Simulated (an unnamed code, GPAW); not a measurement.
# SrC2 with GLLB-SC from a Python script

These are simulated results from GPAW 26.7.0, not measurements. The cell began as a database structure and was relaxed with r2SCAN in plane waves (unnamed code). All runs are without spin polarisation.

Space group I4/mmm (No. 139), tetragonal; a = 4.101 Å, c = 6.806 Å in the conventional setting, 19.08 Å³ an atom. Around Sr lie 10 C at 2.78–2.97 Å; around C lie 1 C at 1.25 Å and 5 Sr at 2.78–2.97 Å.

GLLB-SC is a model potential. Its fundamental gap is the Kohn-Sham gap plus a derivative discontinuity, which the script evaluates at the band edges among the listed k points. Its total energy isn't variational and serves nothing here.

The script, run.py:

```python
import json
from ase import Atoms
from gpaw import GPAW, PW, FermiDirac

atoms = Atoms(['Sr', 'C', 'C'],
              cell=[[-2.0504761, 2.0504761, 3.40293084], [2.0504761, -2.0504761, 3.40293084], [2.0504761, 2.0504761, -3.40293084]],
              scaled_positions=[[0.0, 0.0, 0.0], [0.407958344, 0.407958344, 0.0], [0.592041656, 0.592041656, 0.0]],
              pbc=True)
calc = GPAW(mode=PW(400), xc='GLLBSC', kpts={'size': (6, 6, 6), 'gamma': True},
            occupations=FermiDirac(0.02), maxiter=100, legacy_gpaw=True, txt='gpaw.txt')
atoms.calc = calc
res = {'energy': atoms.get_potential_energy(force_consistent=True)}
res['electrons'] = calc.get_number_of_electrons()
res['k'] = calc.get_ibz_k_points().tolist()
res['levels'] = [calc.get_eigenvalues(kpt=i).tolist() for i in range(len(res['k']))]
points = [[0.0, 0.0, 0.0], [0.0, 0.0, 0.5], [0.25, 0.25, 0.25], [0.0, 0.5, 0.0], [0.5, 0.5, -0.5], [0.34077, 0.65923, -0.34077], [-0.34077, 0.34077, 0.34077], [-0.18154, 0.18154, 0.5], [0.5, 0.5, -0.18154], [0.390625, 0.390625, -0.390625]]
bands = calc.fixed_density(kpts=points, symmetry='off', nbands=round(res['electrons']) // 2 + 6, convergence={'bands': -2}, txt='bands.txt')
res['points'] = [bands.get_eigenvalues(kpt=i).tolist() for i in range(len(points))]
homo, lumo = bands.get_homo_lumo()
potential = calc.hamiltonian.xc.response.calculate_discontinuity_potential(homo, lumo)
res['discontinuity'] = bands.hamiltonian.xc.response.calculate_discontinuity(potential)
json.dump(res, open('results.json', 'w'))
print('free energy (eV):', round(res['energy'], 5))
```

Command: `python run.py`.

The log gpaw.txt, trimmed of paths, versions and times, then the last line on the terminal. An iter line gives the energy in eV and the logarithms of the changes of orbitals (plane waves alone) and density (c: converged):

```
___ ___ ___ _ _ _
 |   |   |_  | | | |

 | | | | | . | | | |

 |__ |  _|___|_____|  26.7.0
 |___|_|

Input parameters:
  kpts: {gamma: True,
         size: (6, 6, 6)}
  maxiter: 100
  mode: {ecut: 400.0,
         name: pw}
  occupations: {fixmagmom: False,
                name: fermi-dirac,
                width: 0.02}
  xc: GLLBSC

System changes: positions, numbers, cell, pbc, initial_charges, initial_magmoms

Initialize ...

species:
  Sr:
    name:    Strontium
    Z:       38.0
    valence: 10
    core:    28
    charge:  0.0  # [|e|]
    compensation charges:
      type: gauss
      rc: 0.40  # [Å]
      lmax: 2
    cutoffs:
      filter: 2.39  # [Å]
      core: 1.82  # [Å]
    projectors
    | kind |    occ | energy [eV] | rcut [Å] |

    |------|--------|-------------|----------|

    |   4s |  2.000 |     -40.757 |    1.291 |

    |   5s |  2.000 |      -5.012 |    1.291 |

    |   4p |  6.000 |     -22.709 |    1.291 |

    |    p |        |       4.502 |    1.291 |

    |    d |        |       0.000 |    1.254 |

    Using partial waves for Sr as LCAO basis

  C:
    name:    Carbon
    Z:       6.0
    valence: 4
    core:    2
    charge:  0.0  # [|e|]
    compensation charges:
      type: gauss
      rc: 0.20  # [Å]
      lmax: 2
    cutoffs:
      filter: 1.14  # [Å]
      core: 1.14  # [Å]
    projectors
    | kind |    occ | energy [eV] | rcut [Å] |

    |------|--------|-------------|----------|

    |   2s |  2.000 |     -16.165 |    0.635 |

    |   2p |  2.000 |      -7.173 |    0.635 |

    |    s |        |      11.046 |    0.635 |

    |    p |        |      20.038 |    0.635 |

    |    d |        |       0.000 |    0.635 |

    Using partial waves for C as LCAO basis

Reference energy: -88489.443050  # eV

Spin-paired calculation

Convergence criteria:
 Maximum [total energy] change in last 3 cyles: 0.0005 eV / valence electron
 Maximum integral of absolute [dens]ity change: 0.0001 electrons / valence electron
 Maximum integral of absolute [eigenst]ate change: 4e-08 eV^2 / valence electron
 Maximum number of scf [iter]ations: 100
 (Square brackets indicate name in SCF output, whereas a 'c' in
 the SCF output indicates the quantity has converged.)

Symmetries present (total): 16

  ( 1  1  1)  ( 1  1  1)  ( 1  0  0)  ( 1  0  0)  ( 0  1  0)  ( 0  1  0)
  ( 0  0 -1)  ( 0  0 -1)  ( 0  1  0)  ( 0  1  0)  ( 1  0  0)  ( 1  0  0)
  ( 0 -1  0)  (-1  0  0)  ( 0  0  1)  (-1 -1 -1)  ( 0  0  1)  (-1 -1 -1)

  ( 0  0  1)  ( 0  0  1)  ( 0  0 -1)  ( 0  0 -1)  ( 0 -1  0)  ( 0 -1  0)
  (-1 -1 -1)  (-1 -1 -1)  ( 1  1  1)  ( 1  1  1)  (-1  0  0)  (-1  0  0)
  ( 1  0  0)  ( 0  1  0)  ( 0 -1  0)  (-1  0  0)  ( 1  1  1)  ( 0  0 -1)

  (-1  0  0)  (-1  0  0)  (-1 -1 -1)  (-1 -1 -1)
  ( 0 -1  0)  ( 0 -1  0)  ( 0  0  1)  ( 0  0  1)
  ( 1  1  1)  ( 0  0 -1)  ( 1  0  0)  ( 0  1  0)

216 k-points: 6 x 6 x 6 Monkhorst-Pack grid + [1/12,1/12,1/12]
30 k-points in the irreducible part of the Brillouin zone
       k-points in crystal coordinates                weights
   0:     0.00000000    0.00000000    0.00000000          1/216
   1:     0.16666667   -0.16666667    0.00000000          4/216
   2:     0.16666667   -0.16666667    0.16666667          4/216
   3:     0.16666667    0.00000000    0.00000000          8/216
   4:     0.16666667    0.16666667   -0.16666667          2/216
   5:     0.33333333   -0.33333333    0.00000000          4/216
   6:     0.33333333   -0.33333333    0.16666667          8/216
   7:     0.33333333   -0.33333333    0.33333333          4/216
   8:     0.33333333   -0.16666667    0.00000000         16/216
   9:     0.33333333   -0.16666667    0.16666667          8/216
          ...
  29:     0.50000000    0.50000000    0.50000000          1/216

Wave functions: Plane wave expansion
  Cutoff energy: 400.000 eV
  Number of coefficients (min, max): 1031, 1055
  Pulay-stress correction: 0.000000 eV/Ang^3 (de/decut=0.000000)
  Using FFTW library
  ScaLapack parameters: grid=1x1, blocksize=None
  Wavefunction extrapolation:
    Improved wavefunction reuse through dual PAW basis

Occupation numbers: Fermi-Dirac:
  width: 0.0200  # eV

Eigensolver
   Davidson(niter=2)

Densities:
  Coarse grid: 21*21*21 grid
  Fine grid: 42*42*42 grid
  Total Charge: 0.000000

Density mixing:
  Method: separate
  Backend: msr1
  Linear mixing parameter: 0.05
  old densities: 10
  Width of damping distribution: 1.1
  Damping of long wavelength oscillations: 20

Hamiltonian:
  XC and Coulomb potentials evaluated on a 42*42*42 grid
  Using the GLLBSC Exchange-Correlation functional
  External potential:
    NoExternalPotential

XC parameters: GLLBSC functional being used consists of
  -----------------------------------------------------------------------
  | Weight | Module     | Description                                   |

  -----------------------------------------------------------------------
  |  1.000 | SCREENING  | GGA_X_PBE_SOL with 2 nearest neighbor stencil |

  |  1.000 | RESPONSE   | eps=0.0500 eV                                 |

  |  1.000 | XC         | GGA_C_PBE_SOL with 2 nearest neighbor stencil |

  -----------------------------------------------------------------------

Total number of cores used: 1

Number of atoms: 3
Number of atomic orbitals: 13
Number of bands in calculation: 13
Number of valence electrons: 18
Bands to converge: occupied

... initialized

Initializing position-dependent things.

Density initialized from atomic densities
Creating initial wave functions:
  13 bands from LCAO basis set
Positions:
   0 Sr     0.000000    0.000000    0.000000    ( 0.0000,  0.0000,  0.0000)
   1 C     -0.000000    0.000000    2.776508    ( 0.0000,  0.0000,  0.0000)
   2 C      0.000000   -0.000000    4.029354    ( 0.0000,  0.0000,  0.0000)

Unit cell:
           periodic     x           y           z      points  spacing
  1. axis:    yes   -2.050476    2.050476    3.402931    21     0.1673
  2. axis:    yes    2.050476   -2.050476    3.402931    21     0.1673
  3. axis:    yes    2.050476    2.050476   -3.402931    21     0.1381

  Lengths:   4.470888   4.470888   4.470888
  Angles:  125.402736 125.402736  80.872023

Effective grid spacing dv^(1/3) = 0.1835

iter:   1   -23.623506
iter:   2   -24.570474   -0.94  -0.93
iter:   3   -24.289171   +0.08  -0.90
iter:   4   -21.079711   -0.63  -0.82
iter:   5   -20.683725   -0.91  -1.04
iter:   6   -20.549736   -2.42  -1.44
iter:   7   -20.476929   -2.18  -1.80
iter:   8   -20.591948   -2.34  -1.72
iter:   9   -20.589722   -3.58  -2.50
iter:  10   -20.585306c  -5.05  -3.37
iter:  11   -20.582329c  -5.77  -3.56
iter:  12   -20.586565c  -5.42  -3.48
iter:  13   -20.586364c  -6.77  -4.37c
iter:  14   -20.585607c  -7.11  -4.35c
iter:  15   -20.585886c  -7.86c -4.54c

Converged after 15 iterations.

Energy contributions relative to reference atoms: (reference = -88489.443050)

Kinetic:        +24.998435
Potential:      -21.879425
External:        +0.000000
XC:             -23.323611
Entropy (-ST):   -0.000000
Local:           -0.381285
SIC:             +0.000000
--------------------------
Free energy:    -20.585886
Extrapolated:   -20.585886

GLLBSC response reference energy: 1.16324 eV (from HOMO)

Showing only first 2 kpts
 Kpt  Band  Eigenvalues  Occupancy
  0     7      0.59165    2.00000
  0     8      0.59172    2.00000
  0     9      5.45753    0.00000
  0    10      5.45813    0.00000

  1     7      0.28271    2.00000
  1     8      0.47730    2.00000
  1     9      4.86195    0.00000
  1    10      6.32443    0.00000

Fermi level: 3.26361

Gap: 2.489 eV
Transition (v -> c):
  (s=0, k=29, n=8, [0.50, 0.50, 0.50]) -> (s=0, k=26, n=9, [0.50, 0.50, 0.00])
Direct/indirect transitions are different
Direct gap: 3.191 eV
Transition at: (s=0, k=26, n=8, [0.50, 0.50, 0.00])

free energy (eV): -20.58589
```

The gap in the log is over the mesh alone; results.json adds the listed points. GLLB-SC gives a gap of 3.75 eV (2.470 eV Kohn-Sham over the listed points plus 1.279 eV discontinuity). On the same cell, plane-wave PBE (unnamed code, 8×8×8 k points and the special points) gives a gap of 1.68 eV and r2SCAN a gap of 2.00 eV; on shared hosts these took about 6.3 and 18 core-seconds on the 3-atom cell. Semilocal gaps usually lie below measured ones.
